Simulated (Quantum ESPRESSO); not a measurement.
CdO:

```
Cd O
1.0
     3.64389    0.00000    0.00000
    -1.82195    3.15571    0.00000
     0.00000    0.00000    5.72849
Cd O
2 2
Direct
  0.33333 0.66667 0.99866
  0.66667 0.33333 0.49866
  0.33333 0.66667 0.38624
  0.66667 0.33333 0.88624
```

Measurements of this composition are mostly on another form, of space group No. 225.

| Property | Result |
| --- | --- |
| Program | Quantum ESPRESSO 7.5 |
| Task | single point |
| Functional | PBE |
| Potentials or basis | SSSP 1.3 efficiency PBE |
| Cutoff | 816 eV |
| Density cutoff | 6531 eV |
| k mesh | 8 × 8 × 5 |
| Occupations | fermi-dirac, width 0.05 eV |
| Spin | no spin polarisation |

On this cell: pressure 2.9 GPa; largest force 0.009 eV/Å; band gap on the k mesh none (metal or under the smearing width).

The same run follows on a disturbed copy (atoms moved at random, drawn with an rms of 0.05 Å):

```
CELL_PARAMETERS angstrom
3.64389 0.00000 0.00000
-1.82195 3.15571 0.00000
0.00000 0.00000 5.72849
ATOMIC_POSITIONS crystal
Cd 0.33634 0.66832 0.00721
Cd 0.67135 0.33559 0.50584
O 0.32214 0.65185 0.38468
O 0.65250 0.32506 0.88577
```

**Question.** What does the disturbed cell give?

**Answer.** The energy (extrapolated to zero smearing) moves by +8.2 meV/atom; pressure 3.2 GPa; largest force 0.468 eV/Å; band gap on the k mesh none (metal or under the smearing width).

Forces on the atoms (eV/Å):
```
Cd  -0.214 -0.149 -0.355
Cd  -0.174 -0.275 -0.203
O    0.166  0.279  0.337
O    0.222  0.144  0.220
```

Stress tensor (GPa, compression positive):
```
 2.48 -0.23 -0.79
-0.23  1.70 -0.88
-0.79 -0.88  5.51
```

Of two timed runs behind this (PBE single point; inputs of 4 atoms), the shorter needed 66 s of wall time and the longer 4.8 min, on one thread of Arm Neoverse V1. Launch command: `OMP_NUM_THREADS=1 pw.x -in pw.in > pw.out`. The hosts were shared with other jobs, which can slow a run.
